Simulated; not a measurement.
## Al3Pd: the effect of functional

The system is Al3Pd.

```
Pd Al
1.0
     3.86634    0.00000    0.00000
     0.00000    3.86634    0.00000
     0.00000    0.00000    3.86634
Pd Al
1 3
Direct
  0.00000 0.00000 0.00000
  0.50000 0.50000 0.00000
  0.50000 0.00000 0.50000
  0.00000 0.50000 0.50000
```

The cell comes from a database or a generator and needn't be the stable form of this composition.

The cell isn't the ideal one: volume scaled by 0.94.

Alike in all runs:

- Program: an electronic-structure code
- Task: single point
- Potentials or basis: built-in PAW
- k mesh: 7 × 7 × 7
- Occupations: fermi-dirac, width 0.05 eV
- Spin: no spin polarisation

```csv
functional,cutoff,pressure (GPa)
LDA,420 eV (not typed: the program's choice for these potentials),2.4
r2SCAN,500 eV (not typed: the program's choice for these potentials),6.3
PBE,420 eV (not typed: the program's choice for these potentials),?
```

Problem. What does the run with functional PBE give?

Solution. Pressure 9.5 GPa.

Caveats: the PAW data sets come from PBE, with cores solved anew for the run's functional, which leaves a small shift of forces and pressure (some runs).

Wall times with 4 atoms in the input: PBE single point, 0.96 s; LDA single point, 1.2 s; r2SCAN single point, 2.4 s. They ran on 2 threads of Arm Neoverse V1. This isn't a like-for-like benchmark. The hosts were shared, so the times are rough. The program was a development build.
